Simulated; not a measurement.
MnPt:

```
Pt Mn
1.0
     2.83000    0.00000    0.00000
     0.00000    2.83000    0.00000
     0.00000    0.00000    3.66000
Pt Mn
1 1
Direct
  0.50000 0.50000 0.50000
  0.00000 0.00000 0.00000
```

Below is the output of the program for this cell. Logs are shortened: lines on timing, memory, paths and dates and some standing lists are left out, and cuts for length are marked.

```text
Warning: RAYON_NUM_THREADS=2 ignored (pool sized by the plan → 2); use --threads N
Engine: dft, aarch64-unknown-linux-gnu
Pseudopotentials: kind: paw
Pseudopotential: Pt, paw, valence charge 18, recommended cutoff 420 eV (normal), Pt.paw
Pseudopotential: Mn, paw, valence charge 15, recommended cutoff 420 eV (normal), Mn.paw
Functional definition: SPW92
  exchange = slater_x
  correlation = pw_c
Crystal: 2 atoms, lattice volume = 29.313 Å³
Basis set: ecut = 420 eV, 545 PW (Γ)
Bands: 23, of which v1, the nominal top of the filled ones, is band 17 counted from 1 (16 counted from 0)
Symmetry: 16 space group operations
Space group: P4/mmm (ITA 123), of the structure as read, at distance tolerance 3.1e-5 Å
Magnetic group: BNS 123.339 (UNI 999), of the structure as read, at distance tolerance 3.1e-5 Å
k-points: 30 of 245
Non-local potential: Pt, projectors of the file, l = 0: 3, l = 1: 2, l = 2: 2, l = 3: 1
Non-local potential: Mn, projectors of the file, l = 0: 3, l = 1: 2, l = 2: 3, l = 3: 1
PAW form: soft (Blöchl's): semilocal exchange-correlation on the pseudo side does not see the compensation charge
PAW frozen core: Pt, regenerated for the run's functional, and the local potential with it (the file was generated under x = pbe(κ = 0.804, μ = 0.2195149727645171), c = pbe(β = 0.06672455060314922))
PAW frozen core: Mn, regenerated for the run's functional, and the local potential with it (the file was generated under x = pbe(κ = 0.804, μ = 0.2195149727645171), c = pbe(β = 0.06672455060314922))
PAW one-centre angular grid: Pt, 590 points (default); XC on 64 Gauss nodes
PAW one-centre angular grid: Mn, 590 points (default); XC on 64 Gauss nodes
Initial density: superposition of atomic densities (chi_scale 0.1, normalization cell)
Starting moments: Σ|m| = 4 μB on 1 of 2 sites
Initial wavefunctions: pseudopotential atomic-orbital guess
Functional: x = slater, c = lda
[... 159 lines left out ...]
  k-point 2 ↑: bands = ["-79.6072", "-61.1352", "-33.7316", "-33.6457", "-33.6457", "-30.2328", "-30.1794", "-30.1794", "11.4065", "13.5300", "13.7281", "15.7718", "16.4923", "16.4923", "16.9781", "17.4559", "17.5572", "17.5572", "17.6305", "18.1237", "33.1302", "33.1302", "34.0378"]
  k-point 29 ↓: bands = ["-79.3880", "-57.3568", "-33.5786", "-33.5779", "-33.4647", "-26.6154", "-26.6151", "-26.5735", "13.8060", "14.5869", "14.6879", "16.5211", "17.8267", "17.9938", "18.5212", "19.6481", "20.8646", "21.6727", "24.4064", "26.2825", "26.4305", "27.9518", "28.5298"]
--- Elastic constants: 4 strain directions × 2 members + reference (group order 16) ---
  dense FFT box of the reference and of every strained cell: 20×20×25
  strains applied: 11, 33, 23, 12; error gains: componentwise 1.00 (the most a stress slope's error grows in a printed constant), spectral 1.41 (1 for all six strains in a standard setting)
  C = ∂σ_k/∂η_j (tension-positive GPa; Voigt order 11 22 33 23 13 12):
       201.293     57.648    124.002      0.000      0.000     -0.000
        57.648    201.293    124.002      0.000      0.000     -0.000
       119.367    119.367    218.768      0.000      0.000     -0.000
         0.000      0.000      0.000     84.676      0.000      0.000
         0.000      0.000      0.000      0.000     84.676      0.000
        -0.000      0.000     -0.000      0.000      0.000     36.177
  reference stress σ⁰ (GPa):      9.775      9.775     14.456     -0.000     -0.000     -0.000
  C* (energy form; C + prestress term) asymmetry max|C*_kj − C*_jk| = 4.631e-2 GPa — a small one proves nothing (zero by symmetry where the batch's group is 432, −43m or m−3m); a large one is finite-difference/SCF noise where every solve meets its electron count
  moduli (Voigt/Reuss/Hill, GPa): K = 135.93/128.89/132.41   G = 62.46/52.44/57.45   E = 150.57   ν = 0.310
  mechanically stable: yes (min eigenvalue of sym C = 36.18 GPa)
  strain η (Voigt 11):  stress-route row diagonal C_11 = 201.29 GPa, energy-path curvature d²(F+E_count+ΔE)/dδ²/Ω₀ = 200.62 GPa
         δ    σ_11 (GPa)             F (eV)   n_scf  n_hpsi   n_pw
    -2.000e-3       9.3656      -16086.3614024      10   44114    580   relax 0 steps, max|allowed force component| 1.97e-31 eV/Å
     2.000e-3      10.1707      -16086.3542580       8   36344    581   relax 0 steps, max|allowed force component| 0.00e0 eV/Å
  strain η (Voigt 33):  stress-route row diagonal C_33 = 218.77 GPa, energy-path curvature d²(F+E_count+ΔE)/dδ²/Ω₀ = 218.74 GPa
         δ    σ_33 (GPa)             F (eV)   n_scf  n_hpsi   n_pw
    -2.000e-3      14.0167      -16086.3631188      10   28349    580   relax 0 steps, max|allowed force component| 3.84e-28 eV/Å
     2.000e-3      14.8918      -16086.3525412       8   21289    581   relax 0 steps, max|allowed force component| 1.04e-28 eV/Å
  strain η (Voigt 23):  stress-route row diagonal C_44 = 84.68 GPa, energy-path curvature d²(F+E_count+ΔE)/dδ²/Ω₀ = 78.40 GPa
         δ    σ_23 (GPa)             F (eV)   n_scf  n_hpsi   n_pw
    -2.000e-3      -0.1694      -16086.3578767       9   55919    580   relax 0 steps, max|allowed force component| 0.00e0 eV/Å
     2.000e-3       0.1694      -16086.3578767       7   57058    580   relax 0 steps, max|allowed force component| 0.00e0 eV/Å
  strain η (Voigt 12):  stress-route row diagonal C_66 = 36.18 GPa, energy-path curvature d²(F+E_count+ΔE)/dδ²/Ω₀ = 31.11 GPa
         δ    σ_12 (GPa)             F (eV)   n_scf  n_hpsi   n_pw
    -2.000e-3      -0.0724      -16086.3578915       9   36877    580   relax 0 steps, max|allowed force component| 3.89e-29 eV/Å
     2.000e-3       0.0724      -16086.3578915       8   35319    580   relax 0 steps, max|allowed force component| 2.05e-28 eV/Å
```

Question: Write the input and the command behind it.

Answer: Elastic constants with LDA, collinear spin, ferromagnetic start. The files as run (others can give the same):

input.yaml
```yaml
crystal:
  lattice:
    - [2.83, 0.0, 0.0]
    - [0.0, 2.83, 0.0]
    - [0.0, 0.0, 3.66]
  atoms:
    - { symbol: Pt, position: [0.5, 0.5, 0.5] }
    - { symbol: Mn, position: [0.0, 0.0, 0.0], spin: 4.0 }
hamiltonian:
  xc: lda
  pseudopotentials: { kind: paw }
magnetization:
  spin_polarized: true
kpoints:
  mp_grid: { grid: [7, 7, 5] }
scf:
  occupations: { method: fermi_dirac, width: 0.05 }
output:
  forces: true
  stress: true
elastic:
  mode: relaxed_ion
  stencil: two_point
```

Potentials or basis: built-in PAW.
Launch:
```bash
$ dft run input.yaml --threads 2 --pin off --max-ram 5632MiB --backend cpu --events-out ev --progress --plain --runs-dir out
```

Caveat: the cell is more than 3 GPa from zero pressure, which shifts response properties; elastic constants of metals need much finer meshes, so these are rough; the PAW data sets come from PBE, with cores solved anew for the run's functional, which leaves a small shift of forces and pressure.

Run time: the LDA elastic-constant run behind this (2 atoms in its input) took 18 s on 2 threads of Arm Neoverse V1, with a peak memory of 0.38 GiB. The host was shared, so the time is rough. The program was a development build.
